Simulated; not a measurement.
# BaAu2 (P1): convergence with wavefunction cutoff

Aim: find how far wavefunction cutoff must go before the results for BaAu2 settle, at PBEsol. This setting moves, with any that are tied to it; all else stays.

All numbers are computed with an electronic-structure code; they aren't measurements. Logs are shortened: lines on timing, memory, paths and dates and some standing lists are left out, and cuts for length are marked.

## Step 1: The cell of the first run

The typed cell holds 3 atoms: a = 4.804 Å, b = 4.804 Å, c = 4.119 Å, α = 90.00°, β = 90.00°, γ = 120.00°.

The cell isn't the ideal one: atoms moved at random, drawn with an rms of 0.05 Å.

## Step 2: With wavefunction cutoff 400 eV

Input file input.yaml:

```yaml
crystal:
  lattice:
    - [4.804, 0.0, 0.0]
    - [-2.402, 4.1603860398, 0.0]
    - [0.0, 0.0, 4.119]
  atoms:
    - { symbol: Au, position: [0.65562, 0.324378, 0.499553] }
    - { symbol: Au, position: [0.343647, 0.680162, 0.494073] }
    - { symbol: Ba, position: [-0.006509, 0.003175, -0.007312] }
hamiltonian:
  xc: pbesol
  pseudopotentials: { kind: paw, level: accurate }
kpoints:
  mp_grid: { grid: [5, 5, 5] }
scf:
  occupations: { method: methfessel_paxton, width: 0.05 }
output:
  forces: true
  stress: true
  eigenvalues: true
basis:
  ecutwfc: "400 eV"
```

Potentials or basis: built-in PAW earlier set.

On the command line:

```console
dft run input.yaml --threads 2 --pin off --max-ram 5632MiB --backend cpu --events-out ev --progress --plain --runs-dir out
```

The program printed:

```text
Warning: basis.ecutwfc = 400 eV is below the records' recommended 864 eV, and the density's cutoff is lower with it unless basis.ecutrho_ratio is high enough to keep the records' density cutoff: compare with a run at a higher cutoff
Warning: RAYON_NUM_THREADS=2 ignored (pool sized by the plan → 2); use --threads N
Engine: dft, x86_64-unknown-linux-gnu
Pseudopotentials: kind: paw, level: accurate
Pseudopotential: Au, paw, valence charge 19, recommended cutoff 864 eV (high), Au.paw
Pseudopotential: Ba, paw, valence charge 10, recommended cutoff 360 eV (high), Ba.paw
Functional definition: PBEsol
  exchange = pbesol_x
  correlation = pbesol_c
Crystal: 3 atoms, lattice volume = 82.324 Å³
Basis set: ecut = 400 eV, 1483 PW (Γ), exchange–correlation on 64×64×54 points (8 copies of the dense FFT grid, shifted against one another)
Bands: 29, of which v1, the nominal top of the filled ones, is band 24 counted from 1 (23 counted from 0)
Symmetry: 1 space group operations
Space group: P1 (ITA 1), of the structure as read, at distance tolerance 4.4e-5 Å
k-points: 63 of 125 (time reversal used)
Non-local potential: Au, projectors of the file, l = 0: 3, l = 1: 3, l = 2: 2, l = 3: 2
Non-local potential: Ba, projectors of the file, l = 0: 3, l = 1: 2, l = 2: 2, l = 3: 2
PAW form: soft (Blöchl's): semilocal exchange-correlation on the pseudo side does not see the compensation charge
PAW frozen core: Au, regenerated for the run's functional, and the local potential with it (the file was generated under x = pbe(κ = 0.804, μ = 0.2195149727645171), c = pbe(β = 0.06672455060314922))
PAW frozen core: Ba, regenerated for the run's functional, and the local potential with it (the file was generated under x = pbe(κ = 0.804, μ = 0.2195149727645171), c = pbe(β = 0.06672455060314922))
PAW one-centre angular grid: Au, 590 points (default); XC on 64 Gauss nodes
PAW one-centre angular grid: Ba, 194 points (default); XC on 64 Gauss nodes
Initial density: superposition of atomic densities (chi_scale 0.1, normalization cell, long waves kept (reshape's long-wave potential 0.00 eV rms))
Initial wavefunctions: pseudopotential atomic-orbital guess
Functional: x = pbesol(κ = 0.804, μ = 0.12345679012345678), c = pbesol(β = 0.046)
SCF iter   1: F=—  HF=-31931.846162 eV  |F-HF|=—  |Δ(HF+E_count)|=         —  Δρ=1.79e-1  dr2=4.86e1  ethr=3.10e-3  ⟨swp⟩=8.4  Hψ=9160  notcnv=0
preconditioner: auto → Kerker (q_TF=auto, 2.494 Å⁻¹)  [metal: Δε(μ)=0.019 eV  Ē_g=7.014 eV  σ=0.050 eV  W_gap=0.31  n_scr=20 (ndim 8)  ℏωp=22.4 eV  f_vac=0.001  D(μ)=4.37/eV (n_scr^D=46)]
SCF iter   2: F=—  HF=-31926.731218 eV  |F-HF|=—  |Δ(HF+E_count)|=    5.11e0  S|Δr|=    0.00e0  Δρ=8.14e-2  dr2=1.04e1  ethr=3.10e-3  ⟨swp⟩=3.1  Hψ=5135  notcnv=0  defer=19
preconditioner: auto → Resta (q_TF=auto, 2.494 Å⁻¹)  ε∞=9.9  [insulator: Δε(μ)=0.065 eV  Ē_g=7.517 eV  σ=0.050 eV  W_gap=0.84  n_scr=20 (ndim 8)  ℏωp=22.4 eV  f_vac=0.002  D(μ)=2.18/eV (n_scr^D=20)  ε∞_Penn≈9.9]
SCF iter   3: F=—  HF=-31924.860175 eV  |F-HF|=—  |Δ(HF+E_count)|=    1.87e0  S|Δr|=    0.00e0  Δρ=2.91e-2  dr2=1.69e0  ethr=3.10e-3  ⟨swp⟩=3.6  Hψ=3562  notcnv=0  defer=32
SCF iter   4: F=—  HF=-31924.485865 eV  |F-HF|=—  |Δ(HF+E_count)|=   3.74e-1  S|Δr|=    0.00e0  Δρ=1.06e-2  dr2=2.60e-1  ethr=3.10e-3  ⟨swp⟩=3.1  Hψ=2730  notcnv=0  defer=45
SCF iter   5: F=—  HF=-31924.412838 eV  |F-HF|=—  |Δ(HF+E_count)|=   7.30e-2  S|Δr|=    0.00e0  Δρ=1.98e-3  dr2=6.12e-3  ethr=5.42e-4  ⟨swp⟩=3.6  Hψ=3179  notcnv=0  defer=44
SCF iter   6: F=—  HF=-31924.411439 eV  |F-HF|=—  |Δ(HF+E_count)|=   1.40e-3  S|Δr|=    0.00e0  Δρ=5.71e-4  dr2=4.59e-4  ethr=1.28e-5  ⟨swp⟩=2.0  Hψ=3109  notcnv=0  defer=44
SCF iter   7: F=—  HF=-31924.411346 eV  |F-HF|=—  |Δ(HF+E_count)|=   9.34e-5  S|Δr|=    0.00e0  Δρ=1.44e-4  dr2=3.80e-5  ethr=9.56e-7  ⟨swp⟩=2.0  Hψ=2551  notcnv=0  defer=44
SCF iter   8: F=—  HF=-31924.411349 eV  |F-HF|=—  |Δ(HF+E_count)|=   3.56e-6  S|Δr|=    0.00e0  Δρ=7.02e-5  dr2=9.04e-6  ethr=7.92e-8  ⟨swp⟩=2.7  Hψ=2820  notcnv=0  defer=44
SCF iter   9: F=—  HF=-31924.411347 eV  |F-HF|=—  |Δ(HF+E_count)|=   2.53e-6  S|Δr|=    0.00e0  Δρ=2.73e-5  dr2=1.21e-6  ethr=1.88e-8  ⟨swp⟩=2.5  Hψ=2539  notcnv=0  defer=44
SCF iter  10: F=-31924.411347 eV  HF=-31924.411347 eV  |F-HF|=1.70e-8  |Δ(HF+E_count)|=   3.53e-7  S|Δr|=    0.00e0  Δρ=5.74e-6  dr2=2.84e-8  ethr=2.08e-10  ⟨swp⟩=9.6  Hψ=10115  notcnv=0
SCF 1 converged in 10 iterations: F = -31924.411347 eV  dr2 = 2.84e-8
SCF converged after 10 iterations
Stability not checked: this state was not tested for a lower state beside it, because cold or Methfessel-Paxton smearing, or corrected tetrahedra, fill the levels in a way that the test cannot read (fill_not_monotonic; see scf.lower_state_search)
Free energy (F): -31924.411347 eV
Harris-Foulkes:  -31924.411347 eV  (|F-HF|=1.70e-8)
Internal energy: -31924.411301 eV  (E = F + TS)
E sigma→0 (E₀):  -31924.411335 eV
Entropy (-TS):   -0.000046 eV (-0.015 meV/atom)
Fermi energy:    12.953215 eV
--- Per-component energies (eV) ---
  E_band       = -715.742022
  E_kinetic    = 2005.055303
  E_local      = -8471.291997  (includes V_loc(G=0)·N_el)
  E_nonlocal   = 2374.402008
  E_hartree    = 2374.773548
  E_xc         = -1010.424272
  E_vxc        = -948.408987  (∫ρ·V_xc dr)
  E_paw        = -23890.388454  (= ΣΔE_a)
  E_vpaw       = -425.046838  (= ΣTr[D̂ρ^β])
  E_aug_tail   = 0.000072  (compensation charges beyond the density's cutoff)
  E_ewald      = -5307.308743
  E_core_change = 0.771233  (= ΣΔE_core)
  E_smearing   = -0.000046  (= −TS)
  E_closure    = -0.000000  (closes the sum)
  Σ components = -31924.411347   (vs F -31924.411347, Δ=0.00e0)
--- Forces (eV/Å), atoms counted from 1 ---
  atom   1  Au     0.09588550     0.45721617    -0.01071705
  atom   2  Au    -0.18203556    -0.45199101    -0.03404908
  atom   3  Ba     0.08614627    -0.00522637     0.04476819
  max |Σ_I F_I| component: 3.79e-6 eV/Å
--- Stress (GPa, compression-positive) ---
       -1.363525      -0.435549       0.011952
       -0.435549       0.879200       0.004589
        0.011952       0.004589      -0.737869
  P = ⅓ Tr σ = -0.4074 GPa (-4.074 kbar)
--- Band table (eV; the first three rows and the last of 63) ---
  k-point 0: bands = ["-92.8076", "-92.7957", "-44.1542", "-44.0980", "-44.0550", "-44.0304", "-44.0079", "-43.9851", "-14.9171", "-0.1204", "-0.1056", "0.0517", "5.9814", "7.9099", "8.2580", "8.3913", "8.4736", "8.5058", "8.8161", "8.9024", "9.1952", "9.3550", "9.6466", "13.8275", "13.9946", "14.7196", "15.7938", "16.6335", "17.8965"]
  k-point 1: bands = ["-92.8076", "-92.7957", "-44.1547", "-44.0983", "-44.0551", "-44.0296", "-44.0082", "-43.9853", "-14.9017", "-0.2188", "-0.0961", "-0.0789", "6.3990", "8.1074", "8.1980", "8.3419", "8.4280", "8.5180", "8.6329", "8.7316", "9.3993", "9.4597", "9.7125", "14.0716", "14.3958", "14.5518", "15.9736", "16.1357", "17.1254"]
  k-point 2: bands = ["-92.8077", "-92.7957", "-44.1551", "-44.0988", "-44.0564", "-44.0309", "-44.0087", "-43.9859", "-14.8767", "-0.6045", "-0.0563", "-0.0348", "6.9934", "7.9102", "8.1577", "8.4083", "8.4423", "8.5033", "8.5247", "9.1497", "9.5442", "9.7350", "9.7741", "11.7030", "15.8136", "15.9558", "16.3799", "16.5654", "16.7143"]
  k-point 62: bands = ["-92.8057", "-92.7976", "-44.1534", "-44.0783", "-44.0511", "-44.0350", "-44.0322", "-43.9824", "-14.8909", "-0.3014", "-0.1687", "-0.1451", "7.0497", "7.6207", "7.9914", "8.0917", "8.5514", "8.7025", "9.1157", "9.1763", "9.5343", "9.7957", "9.9094", "11.9203", "13.3360", "14.6935", "15.9878", "16.5076", "17.7164"]
```

Wall time 21 s (2 threads of AMD EPYC, shared host); peak memory 0.41 GiB.

What came out:

```
Free energy            : -31924.4113 eV
Pressure               : -0.4 GPa
Largest force          : 0.488 eV/Å
Band gap on the k mesh : none (metal or under the smearing width)
```

## Step 3: With wavefunction cutoff 500 eV

Changes to input.yaml since step 2:

```diff
@@ -21,2 +21,2 @@
 basis:
-  ecutwfc: "400 eV"
+  ecutwfc: "500 eV"
```

Potentials or basis: built-in PAW earlier set.

On the command line:

```console
dft run input.yaml --threads 2 --pin off --max-ram 5632MiB --backend cpu --events-out ev --progress --plain --runs-dir out
```

It took 26 s on 2 threads of AMD EPYC, shared host; peak memory 0.45 GiB.

What came out:

* Free energy: -31925.3715 eV
* Pressure: -0.4 GPa
* Largest force: 0.504 eV/Å
* Band gap on the k mesh: none (metal or under the smearing width)

## Step 4: With wavefunction cutoff 600 eV

Changes to input.yaml since step 3:

```diff
@@ -21,2 +21,2 @@
 basis:
-  ecutwfc: "500 eV"
+  ecutwfc: "600 eV"
```

On the command line:

```console
dft run input.yaml --threads 2 --pin off --max-ram 5632MiB --backend cpu --events-out ev --progress --plain --runs-dir out
```

It took 34 s on 2 threads of AMD EPYC, shared host; peak memory 0.51 GiB.

What came out:

```
Free energy            : -31925.4163 eV
Pressure               : -0.4 GPa
Largest force          : 0.504 eV/Å
Band gap on the k mesh : none (metal or under the smearing width)
```

## Step 5: With wavefunction cutoff 700 eV

Changes to input.yaml since step 4:

```diff
@@ -21,2 +21,2 @@
 basis:
-  ecutwfc: "600 eV"
+  ecutwfc: "700 eV"
```

On the command line:

```console
dft run input.yaml --threads 2 --pin off --max-ram 5632MiB --backend cpu --events-out ev --progress --plain --runs-dir out
```

Wall time 37 s (2 threads of AMD EPYC, shared host); peak memory 0.56 GiB.

What came out:

```yaml
Free_energy: -31925.4169 eV
Pressure: -0.4 GPa
Largest_force: 0.504 eV/Å
Band_gap_on_the_k_mesh: none (metal or under the smearing width)
```

## Step 6: With wavefunction cutoff 850 eV

Changes to input.yaml since step 5:

```diff
@@ -21,2 +21,2 @@
 basis:
-  ecutwfc: "700 eV"
+  ecutwfc: "850 eV"
```

Potentials or basis: built-in PAW earlier set.

On the command line:

```console
dft run input.yaml --threads 2 --pin off --max-ram 5632MiB --backend cpu --events-out ev --progress --plain --runs-dir out
```

Run time: 46 s. Hardware: 2 threads of AMD EPYC, shared host; peak memory 0.65 GiB.

It converged, with:

| Item | Value |
| --- | --- |
| Free energy | -31925.4171 eV |
| Pressure | -0.4 GPa |
| Largest force | 0.504 eV/Å |
| Band gap on the k mesh | none (metal or under the smearing width) |

## Step 7: With wavefunction cutoff 1000 eV

Changes to input.yaml since step 6:

```diff
@@ -21,2 +21,2 @@
 basis:
-  ecutwfc: "850 eV"
+  ecutwfc: "1000 eV"
```

On the command line:

```console
dft run input.yaml --threads 2 --pin off --max-ram 5632MiB --backend cpu --events-out ev --progress --plain --runs-dir out
```

Wall time 66 s (2 threads of AMD EPYC, shared host); peak memory 0.75 GiB.

It converged, with:

```yaml
Free_energy: -31925.4173 eV
Pressure: -0.4 GPa
Largest_force: 0.504 eV/Å
Band_gap_on_the_k_mesh: none (metal or under the smearing width)
```

## Step 8: With wavefunction cutoff 1200 eV

Changes to input.yaml since step 7:

```diff
@@ -21,2 +21,2 @@
 basis:
-  ecutwfc: "1000 eV"
+  ecutwfc: "1200 eV"
```

On the command line:

```console
dft run input.yaml --threads 2 --pin off --max-ram 5632MiB --backend cpu --events-out ev --progress --plain --runs-dir out
```

Run time: 82 s. Hardware: 2 threads of AMD EPYC, shared host; peak memory 0.9 GiB.

It converged, with:

| Item | Value |
| --- | --- |
| Free energy | -31925.4175 eV |
| Pressure | -0.4 GPa |
| Largest force | 0.504 eV/Å |
| Band gap on the k mesh | none (metal or under the smearing width) |

## Step 9: With wavefunction cutoff 1400 eV

Changes to input.yaml since step 8:

```diff
@@ -21,2 +21,2 @@
 basis:
-  ecutwfc: "1200 eV"
+  ecutwfc: "1400 eV"
```

Potentials or basis: built-in PAW earlier set.

On the command line:

```console
dft run input.yaml --threads 2 --pin off --max-ram 5632MiB --backend cpu --events-out ev --progress --plain --runs-dir out
```

Run time: 1.8 min. Hardware: 2 threads of AMD EPYC, shared host; peak memory 1.1 GiB.

It converged, with:

- Free energy: -31925.4175 eV
- Pressure: -0.4 GPa
- Largest force: 0.504 eV/Å
- Band gap on the k mesh: none (metal or under the smearing width)

## Step 10: With wavefunction cutoff 1700 eV

Changes to input.yaml since step 9:

```diff
@@ -21,2 +21,2 @@
 basis:
-  ecutwfc: "1400 eV"
+  ecutwfc: "1700 eV"
```

On the command line:

```console
dft run input.yaml --threads 2 --pin off --max-ram 5632MiB --backend cpu --events-out ev --progress --plain --runs-dir out
```

Wall time 2.3 min (2 threads of AMD EPYC, shared host); peak memory 1.4 GiB.

The run converged. Its results:

```
Free energy            : -31925.4176 eV
Pressure               : -0.4 GPa
Largest force          : 0.504 eV/Å
Band gap on the k mesh : none (metal or under the smearing width)
```

## Step 11: The series at a glance

```
wavefunction cutoff  energy less the tightest run, at zero smearing (meV/atom)  pressure (GPa)  largest force (eV/Å)  SCF cycles  CPU time (s)  peak memory (GiB)
             400 eV                                                     335.41           -0.41                 0.488          10            40               0.41
             500 eV                                                      15.37           -0.37                 0.504          10            52               0.45
             600 eV                                                       0.43           -0.36                 0.504          10            68               0.51
             700 eV                                                       0.25           -0.36                 0.504          10            73               0.56
             850 eV                                                       0.18           -0.36                 0.504          10            92               0.65
            1000 eV                                                       0.11           -0.36                 0.504          10           130               0.75
            1200 eV                                                       0.05           -0.36                 0.504          10           160                0.9
            1400 eV                                                       0.02           -0.36                 0.504          10           210                1.1
            1700 eV                                                       0.00           -0.36                 0.504          10           280                1.4
```

Against the tightest run, the energy stays within 1 meV/atom from 600 eV on; the pressure stays within 0.1 GPa from 400 eV on; the largest force stays within 0.005 eV/Å from 500 eV on. The tightest run that finished is the yardstick and may itself not be fully converged.

Caveats: the PAW data sets come from PBE, with cores solved anew for the run's functional, which leaves a small shift of forces and pressure.
